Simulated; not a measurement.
Wanted: the native input for a run.

```yaml
Task: band structure
Functional: r2SCAN
Potentials_or_basis: all-electron LAPW, scalar-relativistic
Cutoff: 174 eV (chosen from the basis error)
Basis_error_allowed: 0.001 eV/atom
k_mesh: 9 × 9 × 5
Occupations: fermi-dirac, width 0.05 eV
Spin: no spin polarisation
```

The system is Zr.

```
CELL_PARAMETERS angstrom
3.23200 0.00000 0.00000
-1.61600 2.79899 0.00000
0.00000 0.00000 5.14700
ATOMIC_POSITIONS crystal
Zr 0.66667 0.33333 0.75000
Zr 0.33333 0.66667 0.25000
```

One way to write it, as run:

input.yaml

```yaml
crystal:
  lattice:
    - [3.232, 0.0, 0.0]
    - [-1.616, 2.798994105, 0.0]
    - [0.0, 0.0, 5.147]
  atoms:
    - { symbol: Zr, position: [0.6666666667, 0.3333333333, 0.75] }
    - { symbol: Zr, position: [0.3333333333, 0.6666666667, 0.25] }
kpoints:
  mp_grid: { grid: [9, 9, 5] }
  band_path:
    path:
      - [0.0, 0.0, 0.0]
      - [0.5, 0.0, 0.0]
      - [0.3333333333, 0.3333333333, 0.0]
      - [0.0, 0.0, 0.0]
      - [0.0, 0.0, 0.5]
      - [0.5, 0.0, 0.5]
      - [0.3333333333, 0.3333333333, 0.5]
      - [0.0, 0.0, 0.5]
    npoints: 6
scf:
  occupations: { method: fermi_dirac, width: 0.05 }
hamiltonian:
  xc: r2scan
  pseudopotentials: { kind: all_electron, lapw: { basis_error: 0.001 } }
output:
  forces: true
  stress: true
  eigenvalues: true
```

Potentials or basis: all-electron LAPW, scalar-relativistic.

Command:

```bash
$ dft run input.yaml --threads 1 --pin off --max-ram 3072MiB --backend cpu --events-out ev --progress --plain --runs-dir out
```

Results of the run:

```
Pressure                : 0.9 GPa
Band gap along the path : none (metal or under the smearing width)
```

Wall time 13 s on 1 thread of Arm Neoverse V2, with other jobs on the host, peak memory 0.38 GiB.
